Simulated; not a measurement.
Here is a calculation.

Contents of input.yaml:

```yaml
crystal:
  lattice:
    - [-2.139, 2.139, 4.915]
    - [2.139, -2.139, 4.915]
    - [2.139, 2.139, -4.915]
  atoms:
    - { symbol: Ir, position: [0.6553, 0.6553, 0.0] }
    - { symbol: La, position: [0.0, 0.0, 0.0] }
    - { symbol: Si, position: [0.4112, 0.4112, 0.0] }
    - { symbol: Si, position: [0.2615, 0.7615, 0.5] }
    - { symbol: Si, position: [0.7615, 0.2615, 0.5] }
hamiltonian:
  xc: r2scan
  pseudopotentials: { kind: paw }
kpoints:
  mp_grid: { grid: [9, 9, 9] }
  band_path:
    path:
      - [[0.0, 0.0, 0.0], [0.0, 0.0, 0.5], [-0.0946988116, 0.0946988116, 0.5], [-0.2973494058, 0.2973494058, 0.2973494058], [0.0, 0.0, 0.0], [0.5, 0.5, -0.5], [0.2973494058, 0.7026505942, -0.2973494058], [0.0, 0.5, 0.0], [0.25, 0.25, 0.25], [0.5, 0.5, -0.0946988116], [0.5, 0.5, -0.5]]
      - [[0.0, 0.0, 0.5], [0.25, 0.25, 0.25]]
    npoints: 14
scf:
  occupations: { method: fermi_dirac, width: 0.05 }
  n_extra_bands: 12
output:
  forces: true
  stress: true
  eigenvalues: true
  fatbands: false
```

Potentials or basis: built-in PAW.

Command:

```bash
$ dft run input.yaml --threads 2 --pin off --max-ram 5632MiB --backend cpu --events-out ev --progress --plain --runs-dir out
```

(1) What does it give for the largest force?

(2) What does it give for the pressure?

(3) Predict the band gap on the k mesh.

## Answers

(1) 0.294 eV/Å.

(2) 1.2 GPa.

(3) none (metal or under the smearing width).

Caveat: the magnetic or orbital state may not be the lowest; spin-orbit coupling is left out, which moves the levels of the heavy elements; the PAW data sets come from PBE, with cores solved anew for the run's functional, which leaves a small shift of forces and pressure.

Timing: the r2SCAN band structure behind this (5 atoms in its input) took 18 s on 2 threads of Intel Xeon 6975P-C (Granite Rapids), with a peak memory of 0.89 GiB. The host was shared, and the program was a development build.
